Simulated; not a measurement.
## TiRh: the effect of functional

TiRh:

```xyz
2
Lattice="2.9476 0.0000 0.0000 0.0000 2.9476 0.0000 0.0000 0.0000 3.3047" Properties=species:S:1:pos:R:3 pbc="T T T"
Rh    0.0000    0.0000    0.0000
Ti    1.4738    1.4738    1.6524
```

The cell isn't the ideal one: volume scaled by 0.96.

Alike in all runs:

```yaml
Program: an electronic-structure code
Task: single point
Potentials_or_basis: built-in PAW
k_mesh: 9 × 9 × 8
Occupations: fermi-dirac, width 0.05 eV
Spin: no spin polarisation
```

**Question.** One run gave: pressure 1.3 GPa. Which functional did it use?
A. LDA
B. PBEsol
C. r2SCAN

**Answer.** B.

```csv
functional,cutoff,pressure (GPa)
LDA,420 eV (not typed: the program's choice for these potentials),-4.3
PBEsol,420 eV (not typed: the program's choice for these potentials),1.3
r2SCAN,500 eV (not typed: the program's choice for these potentials),5.5
```

Caveats: the PAW data sets come from PBE, with cores solved anew for the run's functional, which leaves a small shift of forces and pressure.

Wall times with 2 atoms in the input: LDA single point, 4.6 s; PBEsol single point, 5.9 s; r2SCAN single point, 8.8 s. They ran on 2 threads of Intel Xeon at 2.5 GHz (Skylake/Cascade Lake). Each time covers all that its run computed. The hosts were shared with other jobs. The program was a development build.
